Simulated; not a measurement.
A run of the program is set up as follows.

The input input.yaml:

```yaml
crystal:
  lattice:
    - [3.447, 0.0, 0.0]
    - [0.0, 3.447, 0.0]
    - [0.0, 0.0, 3.447]
  atoms:
    - { symbol: Yb, position: [0.5, 0.5, 0.5] }
    - { symbol: Pd, position: [0.0, 0.0, 0.0] }
hamiltonian:
  xc: pbe
  pseudopotentials: { kind: paw }
kpoints:
  mp_grid: { grid: [8, 8, 8] }
scf:
  occupations: { method: fermi_dirac, width: 0.05 }
output:
  forces: true
  stress: true
  eigenvalues: true
  write_density: true
  write_potential: true
  elf: true
  volumetric_format: npy
```

Potentials or basis: built-in PAW.

The run is started by

```sh
$ dft run input.yaml --threads 2 --pin off --max-ram 5632MiB --backend cpu --events-out ev --progress --plain --runs-dir out
```

Problem. What does it give for the band gap on the k mesh?

Solution. None (metal or under the smearing width).

Problem. Predict the pressure.

Solution. 4.1 GPa.

Caveat: without U or exact exchange the f levels are misplaced, which can close gaps and shift moments and volumes. Spin polarisation is off, so any magnetic state and its effect on volume and gap are missing.

Cost: the PBE single point behind this (2 atoms in its input) needed 2.9 s of wall time on 2 threads of Arm Neoverse N1, with a peak memory of 0.33 GiB. The host was shared, and the program was a development build.
